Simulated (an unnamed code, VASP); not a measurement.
**InP in VASP and in the unnamed code**

```
CELL_PARAMETERS angstrom
0.00000 2.93926 -2.93926
5.87852 0.00000 0.00000
-2.93926 -5.87852 -2.93926
ATOMIC_POSITIONS crystal
In 0.00000 0.00000 0.00000
In 0.33333 0.33333 0.66667
In 0.66667 0.66667 0.33333
P 0.16667 0.41667 0.33333
P 0.50000 0.75000 0.00000
P 0.83333 0.08333 0.66667
```

Alike in both runs: functional PBEsol; k mesh 10 × 10 × 10; occupations gaussian, width 0.1 eV; no spin polarisation.

The unnamed code relaxed the structure, and its values are those at the end. VASP's run is a single point on that final structure, the one shown.

```csv
,VASP,unnamed code
version,VASP 6.6.1,unnamed code
potentials or method,"VASP PAW PBE potentials, release 64 (In_d, P)","scalar-relativistic, plane waves, PAW"
plane-wave cutoff (eV),520,420
valence electrons in the cell,54,54
```

|  | VASP | unnamed code | unnamed code less VASP |
| --- | --- | --- | --- |
| gap on the k mesh at the Fermi level (eV) | 0.57 | 0.57 | +0.002 |
| least direct gap on the mesh (eV) | 0.57 | 0.57 | +0.002 |
| pressure (GPa) | 0.0 | 0.0 | +0.01 |

With one functional, cell and mesh, what is left measures potentials, basis and numerics.

Caveats: the PAW data sets were made with another functional, which shifts forces and pressure a little (VASP); spin-orbit coupling is left out, which moves the levels of the heavy elements. A k mesh can miss the band edges.

Time and hardware:

|  | VASP | unnamed code |
| --- | --- | --- |
| wall time | not given | 77 s |
| run on | 1 core | 1 thread |
| processor | AMD EPYC 9R45 (Zen 5) | Intel Xeon 6975P-C (Granite Rapids) |
| launch command | `mpirun -np 1 vasp_std > vasp.out` | `dft run input.yaml --threads 1 --pin off --max-ram 2560MiB --backend cpu --events-out ev --progress --plain --runs-dir out` |

Each time is that of a single run on a host shared with other jobs, which can slow it. The unnamed code's time covers its whole relaxation, of 2 steps. The unnamed code was a development build.
